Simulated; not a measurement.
# MnTe: magnetic states

The task, for MnTe: sweep the held total moment.

Program: an electronic-structure code. Level of theory: DFT PBE, scalar-relativistic, plane waves, PAW. These are calculated values, not measurements.

### 1 The system as given

The structure is cubic, space group F-43m (No. 216). Conventional cell: a = 6.380 Å, b = 6.380 Å, c = 6.380 Å, α = 90.00°, β = 90.00°, γ = 90.00°. Around Mn (site symmetry -43m) lie 4 Te at 2.76 Å. Te (site symmetry -43m) is surrounded by 4 Mn at 2.76 Å.

Coordinates:

```cif
data_structure
_symmetry_space_group_name_H-M 'P 1'
_symmetry_Int_Tables_number 1
_cell_length_a 4.5113
_cell_length_b 4.5113
_cell_length_c 4.5113
_cell_angle_alpha 60.000
_cell_angle_beta 60.000
_cell_angle_gamma 60.000
_cell_volume 64.92
loop_
_atom_site_label
_atom_site_type_symbol
_atom_site_fract_x
_atom_site_fract_y
_atom_site_fract_z
_atom_site_occupancy
Mn1 Mn 0.00000 0.00000 0.00000 1
Te1 Te 0.25000 0.25000 0.25000 1
```

The structure comes from the Materials Project (structure only); it is used as listed.

### 2 The base run, which the others are set against

input.yaml reads:

```yaml
crystal:
  lattice:
    - [0.0, 3.18997017, 3.18997017]
    - [3.18997017, 0.0, 3.18997017]
    - [3.18997017, 3.18997017, 0.0]
  atoms:
    - { symbol: Mn, position: [0.0, 0.0, 0.0], spin: 4.82 }
    - { symbol: Te, position: [0.25, 0.25, 0.25] }
basis:
  ecutwfc: 420
kpoints:
  mp_grid: { grid: [12, 12, 12] }
hamiltonian:
  xc: pbe
scf:
  occupations: { method: gaussian, width: 0.1 }
output:
  forces: true
  stress: true
  eigenvalues: true
  populations: true
magnetization:
  spin_polarized: true
```

It was run beforehand and gave: -5439.4297 eV/atom at zero smearing, pressure -0.09 GPa, largest force 0.000 eV/Å, no gap on the mesh, site moments Mn +4.38, Te +0.07 μB, in 11 SCF cycles and 19 s.

### 3 Held total moment set to 0 μB

input.yaml reads:

```yaml
crystal:
  lattice:
    - [0.0, 3.18997017, 3.18997017]
    - [3.18997017, 0.0, 3.18997017]
    - [3.18997017, 3.18997017, 0.0]
  atoms:
    - { symbol: Mn, position: [0.0, 0.0, 0.0] }
    - { symbol: Te, position: [0.25, 0.25, 0.25] }
basis:
  ecutwfc: 420
kpoints:
  mp_grid: { grid: [12, 12, 12] }
hamiltonian:
  xc: pbe
scf:
  occupations: { method: gaussian, width: 0.1 }
  lower_state_search: "off"
output:
  forces: true
  stress: true
  eigenvalues: true
magnetization:
  spin_polarized: true
  initial_magnetization: 0.0
  spin_locking: { lock_magnetization: hard }
```

Output, shortened:

```text
Warning: output.stress: scf.convergence.dr2_threshold = 1e-7 eV (the SCF's general default) is looser than the 2e-10 eV advised for a printed stress (1e-10 eV for each atom of the cell: 2). What an SCF threshold leaves in a stress goes as its square root, and in the free energy as the [...]
Warning: RAYON_NUM_THREADS=2 ignored (pool sized by the plan → 2); use --threads N
[...]
Pseudopotentials: kind: paw
Pseudopotential: Mn, paw, valence charge 15, recommended cutoff 420 eV (normal), Mn.paw
Pseudopotential: Te, paw, valence charge 16, recommended cutoff 420 eV (normal), Te.paw
Functional definition: PBE
[...]
Crystal: 2 atoms, lattice volume = 64.922 Å³
Basis set: ecut = 420 eV, 1243 PW (Γ), exchange–correlation on 64×64×64 points (8 copies of the dense FFT grid, shifted against one another)
Bands: 20, of which v1, the nominal top of the filled ones, is band 16 counted from 1 (15 counted from 0)
Symmetry: 24 space group operations
Space group: F-43m (ITA 216), of the structure as read, at distance tolerance 4.0e-5 Å
k-points: 72 of 1728 (time reversal used)
[...]
SCF iter   1: F=—  HF=-10883.049631 eV  |F-HF|=—  |Δ(HF+E_count)|=         —  Δρ=1.68e-1 (↑1.68e-1 ↓1.68e-1)  dr2=9.05e1  dr2_m=0.00e0  M=0.000 μB ∫|m|=0.000 μB  β_m=0.30  ethr=3.10e-3  ⟨swp⟩=4.8  Hψ=6274  notcnv=0
[...]
spin=Collinear: Kerker preconditioning applied to the charge; magnetization (m = ρ↑ − ρ↓) channel mixes plain (no charge-response kernel on spin).
[...]
SCF iter  12: F=-10876.730125 eV  HF=-10876.730125 eV  |F-HF|=4.70e-9  |Δ(HF+E_count)|=   4.47e-8  Δρ=2.33e-6 (↑2.33e-6 ↓2.33e-6)  dr2=9.84e-9  dr2_m=0.00e0  M=0.000 μB ∫|m|=0.000 μB  ethr=3.23e-10  ⟨swp⟩=6.9  Hψ=6457  notcnv=0
[...]
SCF converged after 12 iterations
Stability checked in part: among states of this total moment the steps that led to this state did not find it unstable. No probe was made; neither looks for a lower state of another moment (fixed_total_moment; see scf.lower_state_search)
Magnetization: 0.0000 μB (15.5000 up, 15.5000 down)
Absolute magnetization: 0.0000 μB (∫|ρ↑−ρ↓|)
Spin contamination: 0.0000 ħ² per cell (⟨S²⟩ above its minimum at these occupations)
Per-site moments (μB) at R_I (Å): [(0.0, 1.139570521870508), (0.0, 1.139570521870508)]
Free energy (F): -10876.730125 eV
[...]
E sigma→0 (E₀):  -10876.717446 eV
Entropy (-TS):   -0.025359 eV (-12.680 meV/atom)
Fermi energy:    6.565008 (↑ 6.565008, ↓ 6.565008) eV
[...]
--- Forces (eV/Å), atoms counted from 1 ---
  atom   1  Mn    -0.00000000     0.00000000     0.00000000
  atom   2  Te    -0.00000000     0.00000000    -0.00000000
[...]
--- Stress (GPa, compression-positive) ---
      -11.796694      -0.000000       0.000000
        0.000000     -11.796694      -0.000000
        0.000000      -0.000000     -11.796694
  P = ⅓ Tr σ = -11.7967 GPa (-117.967 kbar)
--- Band table (eV; the first three rows and the last of 144) ---
  k-point 0 ↑: bands = ["-72.1006", "-40.8890", "-40.8890", "-40.8890", "-30.2318", "-30.2318", "-30.2318", "-30.2275", "-30.2275", "-4.8705", "4.2589", "4.2589", "4.2589", "6.3256", "6.3256", "8.4744", "8.4744", "8.4744", "8.5477", "11.9064"]
[...]
```

Wall time 8 s (2 threads of an Arm CPU, shared host); peak memory 0.45 GiB.

This run gives -5438.3587 eV/atom at zero smearing, pressure -11.80 GPa and no gap on the mesh. The log warns that no starting moments were given.

### 4 Held total moment set to 0.62 μB

Changes to input.yaml since step 3:

```diff
@@ -23,3 +23,3 @@
   spin_polarized: true
-  initial_magnetization: 0.0
+  initial_magnetization: 0.62
   spin_locking: { lock_magnetization: hard }
```

Output, shortened:

```text
[...]
No search for a lower state was made along the close's negative reading: the deck asks for none (scf.lower_state_search: off) (following: asked_to_warn; scf.lower_state_search in the input reference).
SCF converged after 13 iterations
Magnetization: 0.6200 μB (15.8100 up, 15.1900 down)
Absolute magnetization: 0.8673 μB (∫|ρ↑−ρ↓|, with the PAW one-centre terms)
Spin contamination: 0.0207 ħ² per cell (⟨S²⟩ above its minimum at these occupations)
Per-site moments (μB) at R_I (Å): [(0.711053048113895, 1.139570521870508), (-0.06678261978793756, 1.139570521870508)]
Free energy (F): -10876.781294 eV
[...]
E sigma→0 (E₀):  -10876.763758 eV
Entropy (-TS):   -0.035073 eV (-17.536 meV/atom)
Fermi energy:    6.612016 (↑ 6.442561, ↓ 6.781471) eV
[...]
--- Forces (eV/Å), atoms counted from 1 ---
  atom   1  Mn    -0.00000000     0.00000000     0.00000000
  atom   2  Te    -0.00000000     0.00000000     0.00000000
[...]
--- Stress (GPa, compression-positive) ---
      -11.493785       0.000000       0.000000
        0.000000     -11.493785      -0.000000
        0.000000      -0.000000     -11.493785
  P = ⅓ Tr σ = -11.4938 GPa (-114.938 kbar)
--- Band table (eV; the first three rows and the last of 144) ---
  k-point 0 ↑: bands = ["-72.4606", "-41.2431", "-41.2431", "-41.2431", "-30.2219", "-30.2219", "-30.2219", "-30.2171", "-30.2171", "-4.8390", "4.1615", "4.1615", "4.1615", "6.0257", "6.0257", "8.2911", "8.2911", "8.2911", "8.5030", "11.8660"]
[...]
```

It took 15 s on 2 threads of an Arm CPU, shared host; peak memory 0.48 GiB.

Read-out: -5438.3819 eV/atom at zero smearing, pressure -11.49 GPa and no gap on the mesh. Site moments in spheres: Mn +0.71, Te -0.07 μB; cell moment 0.62 μB.

### 5 Held total moment: 1.25 μB

Changes to input.yaml since step 4:

```diff
@@ -23,3 +23,3 @@
   spin_polarized: true
-  initial_magnetization: 0.62
+  initial_magnetization: 1.25
   spin_locking: { lock_magnetization: hard }
```

Output, shortened:

```text
Warning: output.stress: scf.convergence.dr2_threshold = 1e-7 eV (the SCF's general default) is looser than the 2e-10 eV advised for a printed stress (1e-10 eV for each atom of the cell: 2). What an SCF threshold leaves in a stress goes as its square root, and in the free energy as the [...]
Warning: RAYON_NUM_THREADS=2 ignored (pool sized by the plan → 2); use --threads N
[...]
Pseudopotentials: kind: paw
Pseudopotential: Mn, paw, valence charge 15, recommended cutoff 420 eV (normal), Mn.paw
Pseudopotential: Te, paw, valence charge 16, recommended cutoff 420 eV (normal), Te.paw
Functional definition: PBE
[...]
Crystal: 2 atoms, lattice volume = 64.922 Å³
Basis set: ecut = 420 eV, 1243 PW (Γ), exchange–correlation on 64×64×64 points (8 copies of the dense FFT grid, shifted against one another)
Bands: 21, of which v1, the nominal top of the filled ones, is band 16 counted from 1 (15 counted from 0)
Symmetry: 24 space group operations
Space group: F-43m (ITA 216), of the structure as read, at distance tolerance 4.0e-5 Å
[...]
No search for a lower state was made along the close's negative reading: the deck asks for none (scf.lower_state_search: off) (following: asked_to_warn; scf.lower_state_search in the input reference).
SCF converged after 14 iterations
Magnetization: 1.2500 μB (16.1250 up, 14.8750 down)
Absolute magnetization: 1.7213 μB (∫|ρ↑−ρ↓|, with the PAW one-centre terms)
Spin contamination: 0.0704 ħ² per cell (⟨S²⟩ above its minimum at these occupations)
Per-site moments (μB) at R_I (Å): [(1.4205842628771124, 1.139570521870508), (-0.12792840533242436, 1.139570521870508)]
Free energy (F): -10876.947764 eV
[...]
E sigma→0 (E₀):  -10876.927703 eV
Entropy (-TS):   -0.040121 eV (-20.060 meV/atom)
Fermi energy:    6.686576 (↑ 6.335365, ↓ 7.037787) eV
[...]
--- Forces (eV/Å), atoms counted from 1 ---
  atom   1  Mn    -0.00000000     0.00000000     0.00000000
  atom   2  Te    -0.00000000    -0.00000000     0.00000000
[...]
--- Stress (GPa, compression-positive) ---
      -10.720619      -0.000000       0.000000
        0.000000     -10.720619      -0.000000
        0.000000      -0.000000     -10.720619
  P = ⅓ Tr σ = -10.7206 GPa (-107.206 kbar)
--- Band table (eV; the first three rows and the last of 144) ---
[... band rows left out ...]
[...]
```

Run time: 17 s. Hardware: 2 threads of an Arm CPU, shared host; peak memory 0.48 GiB.

Result: -5438.4639 eV/atom at zero smearing, pressure -10.72 GPa and no gap on the mesh. Site moments in spheres: Mn +1.42, Te -0.13 μB; cell moment 1.25 μB.

### 6 Held total moment set to 1.88 μB

Changes to input.yaml since step 5:

```diff
@@ -23,3 +23,3 @@
   spin_polarized: true
-  initial_magnetization: 1.25
+  initial_magnetization: 1.88
   spin_locking: { lock_magnetization: hard }
```

Output, shortened:

```text
Warning: output.stress: scf.convergence.dr2_threshold = 1e-7 eV (the SCF's general default) is looser than the 2e-10 eV advised for a printed stress (1e-10 eV for each atom of the cell: 2). What an SCF threshold leaves in a stress goes as its square root, and in the free energy as the [...]
Warning: RAYON_NUM_THREADS=2 ignored (pool sized by the plan → 2); use --threads N
[...]
Pseudopotentials: kind: paw
Pseudopotential: Mn, paw, valence charge 15, recommended cutoff 420 eV (normal), Mn.paw
Pseudopotential: Te, paw, valence charge 16, recommended cutoff 420 eV (normal), Te.paw
Functional definition: PBE
[...]
Crystal: 2 atoms, lattice volume = 64.922 Å³
Basis set: ecut = 420 eV, 1243 PW (Γ), exchange–correlation on 64×64×64 points (8 copies of the dense FFT grid, shifted against one another)
Bands: 21, of which v1, the nominal top of the filled ones, is band 16 counted from 1 (15 counted from 0)
Symmetry: 24 space group operations
Space group: F-43m (ITA 216), of the structure as read, at distance tolerance 4.0e-5 Å
[...]
SCF converged after 15 iterations
Stability checked in part: among states of this total moment the steps that led to this state did not find it unstable. No probe was made; neither looks for a lower state of another moment (fixed_total_moment; see scf.lower_state_search)
Magnetization: 1.8800 μB (16.4400 up, 14.5600 down)
Absolute magnetization: 2.4255 μB (∫|ρ↑−ρ↓|, with the PAW one-centre terms)
Spin contamination: 0.2134 ħ² per cell (⟨S²⟩ above its minimum at these occupations)
Per-site moments (μB) at R_I (Å): [(2.0454189146226187, 1.139570521870508), (-0.13857112993371068, 1.139570521870508)]
Free energy (F): -10877.257202 eV
[...]
E sigma→0 (E₀):  -10877.240463 eV
Entropy (-TS):   -0.033477 eV (-16.739 meV/atom)
Fermi energy:    6.831201 (↑ 6.357612, ↓ 7.304790) eV
[...]
--- Forces (eV/Å), atoms counted from 1 ---
  atom   1  Mn    -0.00000000     0.00000000    -0.00000000
  atom   2  Te    -0.00000000     0.00000000     0.00000000
[...]
--- Stress (GPa, compression-positive) ---
       -9.020117       0.000000       0.000000
       -0.000000      -9.020117      -0.000000
        0.000000      -0.000000      -9.020117
  P = ⅓ Tr σ = -9.0201 GPa (-90.201 kbar)
--- Band table (eV; the first three rows and the last of 144) ---
[... band rows left out ...]
[...]
```

Run time: 19 s. Hardware: 2 threads of an Arm CPU, shared host; peak memory 0.48 GiB.

This run gives -5438.6202 eV/atom at zero smearing, pressure -9.02 GPa and no gap on the mesh. Site moments in spheres: Mn +2.05, Te -0.14 μB; cell moment 1.88 μB.

(Continued in part 2 of 2.)

Hardware for the timed runs behind this: one thread of Intel Xeon Platinum 8488C (Sapphire Rapids). The machines were shared with other jobs. The program was a development build.
